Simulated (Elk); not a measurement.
Magneto-optics of KTiS2 (R-3m)

```yaml
crystal:
  lattice:
    - [1.83128, 1.05729, 7.29687]
    - [-1.83128, 1.05729, 7.29687]
    - [0.00000, -2.11458, 7.29687]
  atoms:
    - { symbol: K, position: [0.50000, 0.50000, 0.50000] }
    - { symbol: Ti, position: [0.00000, 0.00000, 0.00000] }
    - { symbol: S, position: [0.72947, 0.72947, 0.72947] }
    - { symbol: S, position: [0.27053, 0.27053, 0.27053] }
```

Geometry: a structure from the Materials Project; nothing is relaxed.

Functional, mesh and filling: PBE, 8×8×8 k mesh, Fermi–Dirac smearing of 0.05 eV. Elk is version 11.2.3 with local patches, all-electron APW+lo. Site moments are integrated in spheres about the atoms. Seed fields start moments on Ti2↑.

Spin–orbit coupling is on, with moments along z. The ground state is converged again, to looser thresholds, on a 12×12×12 mesh, where the moments are read and the optical conductivity of independent particles is summed with a Lorentzian width of 0.4 eV and a Drude term of the same width. θ + iε = −σxy/(σxx √(1 + 4πiσxx/ω)) for light along z, polarised along x, and the spin magnetisation along +z, which has the majority spins' angular momentum along −z.

```csv
ħω (eV),rotation θ (°),ellipticity ε (°),Re σxx (10¹⁵ s⁻¹),ω Im σxy (10³⁰ s⁻²)
0.40,+0.006,-0.046,1.92,+0.002
0.60,+0.042,-0.079,1.62,-0.003
0.80,+0.109,-0.083,1.32,-0.010
1.00,+0.183,-0.040,1.07,-0.014
1.20,+0.227,+0.072,0.90,-0.016
1.40,+0.156,+0.194,0.83,-0.017
1.60,+0.043,+0.217,0.84,-0.021
1.80,-0.038,+0.185,0.92,-0.027
2.00,-0.078,+0.129,1.08,-0.031
2.20,-0.084,+0.083,1.27,-0.030
2.39,-0.071,+0.043,1.49,-0.023
2.59,-0.039,+0.037,1.69,-0.019
2.79,-0.037,+0.053,1.84,-0.028
2.99,-0.047,+0.051,1.96,-0.032
3.19,-0.045,+0.051,2.06,-0.036
3.39,-0.060,+0.065,2.24,-0.054
3.59,-0.092,+0.055,2.57,-0.062
3.79,-0.107,+0.026,3.02,-0.039
3.99,-0.111,-0.003,3.50,+0.009
4.19,-0.103,-0.037,3.86,+0.078
4.39,-0.074,-0.062,4.02,+0.116
4.59,-0.041,-0.062,3.99,+0.100
4.79,-0.022,-0.052,3.90,+0.071
4.99,-0.006,-0.038,3.83,+0.043
5.19,-0.005,-0.010,3.79,+0.014
5.39,-0.032,+0.001,3.66,+0.030
5.59,-0.054,-0.019,3.41,+0.064
5.79,-0.048,-0.052,3.14,+0.071
5.99,-0.010,-0.063,2.90,+0.040
6.19,+0.011,-0.033,2.70,+0.009
6.39,-0.006,-0.014,2.56,+0.011
6.59,-0.019,-0.019,2.53,+0.022
6.78,-0.022,-0.033,2.60,+0.034
6.98,-0.012,-0.040,2.74,+0.038
```

Question: What spin and orbital moments go with this spectrum?

Answer: Site moments (μB): K1 0.00, Ti2 0.74, S3 -0.02, S4 -0.02. Cell moment 0.94 μB. Orbital moments in the spheres (μB, signed like the spin moments): K1 0.000, Ti2 -0.010, S3 0.000, S4 0.000.

Elk makes no search for lower states. An unnamed-code run of the same cell ends with similar spin moments, but no second code checked the orbital moments or the optical spectrum, which moves with the basis, the empty states and the mesh. These are results for the start and cell typed. The real compound can order otherwise, in a larger cell, or not at all, since semilocal functionals at zero temperature often overstate magnetism.

Timing: the Elk run behind this (4 atoms in its input) needed 21 min of wall time on 2 threads of Arm Neoverse V1. Command: `OMP_NUM_THREADS=2 elk`. The host was shared, so the time is rough.
